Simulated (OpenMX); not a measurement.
**TlBiSe2 under changes of volume**

One of the cells (30.717 Å³/atom); the others are scaled copies at fixed shape and fractional positions:

```
CELL_PARAMETERS angstrom
2.15534 1.24439 7.63521
-2.15534 1.24439 7.63521
0.00000 -2.48878 7.63521
ATOMIC_POSITIONS crystal
Bi 0.00000 0.00000 0.00000
Tl 0.50000 0.50000 0.50000
Se 0.26120 0.26120 0.26120
Se 0.73880 0.73880 0.73880
```

The cell comes from a database or a generator and needn't be the stable form of this composition.

| Property | Result |
| --- | --- |
| Program | OpenMX 3.8.5 |
| Functional | PBE |
| Potentials or basis | OpenMX 2013 PBE set, Bi8.0-s3p2d2f1, Tl8.0-s3p2d2f1, Se7.0-s3p2d2, fixed grid of 49 × 49 × 49 points |
| k mesh | 7 × 7 × 7 |
| Occupations | fermi-dirac, width 0.05 eV |
| Spin | no spin polarisation |

| volume (Å³/atom) | energy over the lowest point (meV/atom) | largest force (eV/Å) |
| --- | --- | --- |
| 28.308 | 60.85 | 0.549 |
| 28.911 | ? | ? |
| 29.513 | 24.73 | 0.317 |
| 30.717 | 5.51 | 0.116 |
| 31.320 | 1.23 | 0.028 |
| 31.922 | 0.00 | 0.054 |

Task: What does the run at 28.911 Å³/atom give?

Result: Energy over the lowest point 40.48 meV/atom; largest force 0.427 eV/Å.

Worked out: A Birch-Murnaghan fit of order 3 (a polynomial in V^(-2/3)) to the other rows has its minimum at 31.87 Å³/atom with B0 = V·E''(V) = 39 GPa and B' = 4.5 at fixed shape and positions, which overstates the stiffness. It gives 40.43 meV/atom at 28.911 Å³/atom, against the run's 40.48.

Energies are extrapolated to zero smearing.

Caveats: the basis has few d functions beyond the semicore shells, which can make volumes several per cent too large; the basis of atomic orbitals isn't converged, which shifts pressures, moduli and gaps.

Time and hardware: 6 timed runs behind this (PBE single point; inputs of 4 atoms) needed 5 to 6.8 min of wall time each (median 6.3 min), on one thread of Intel Xeon at 2.7 GHz. Launch command: `openmx TlBiSe2.dat -nt 1 > TlBiSe2.std`. The hosts were shared, so the times are rough.
